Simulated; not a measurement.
# Two states of NiF2

```xyz
6
Lattice="4.7188 0.0000 0.0000 0.0000 4.7188 0.0000 0.0000 0.0000 3.1295" Properties=species:S:1:pos:R:3 pbc="T T T"
Ni    0.0000    0.0000    0.0000
Ni    2.3594    2.3594    1.5648
F     1.4213    1.4213    0.0000
F     0.9381    3.7807    1.5648
F     3.2975    3.2975    0.0000
F     3.7807    0.9381    1.5648
```

Method: PBE, with U_eff = 1.22 eV on Ni d (all-electron-ortho-atomic projectors); PAW, plane waves to 420 eV, 5×5×8 Γ-centred mesh, cold occupations (width 0.017 eV), atoms fixed.

State A: Ni1 down, Ni2 up (collinear spin). State B: Ni1 up, Ni2 up (collinear spin).

**Question.** Which state is lower, and how do they differ?

**Answer.** State A is lower by 15.1 meV an atom at zero smearing.

| state | free energy (meV/atom) | largest moment in a small sphere (μB) | net moment (μB/cell) | gap on mesh (eV) | pressure (GPa) | largest force (eV/Å) |
| --- | --- | --- | --- | --- | --- | --- |
| A | 0.0 | 1.65 | 0.00 | 2.31 | -0.8 | 0.18 |
| B | 15.1 | 1.70 | 4.00 | 1.73 | -0.3 | 0.21 |

Origin: a database entry at a rescaled volume. Caveats: gaps of Fe, Co and Ni magnets come out low on these datasets; an odd or shifted mesh can miss the band edges, so this level's true gap may be smaller.

Of two timed runs behind this (inputs of 6 atoms), the shorter needed 37 s of wall time and the longer 72 s, on one thread (processor not recorded). The program was a development build.
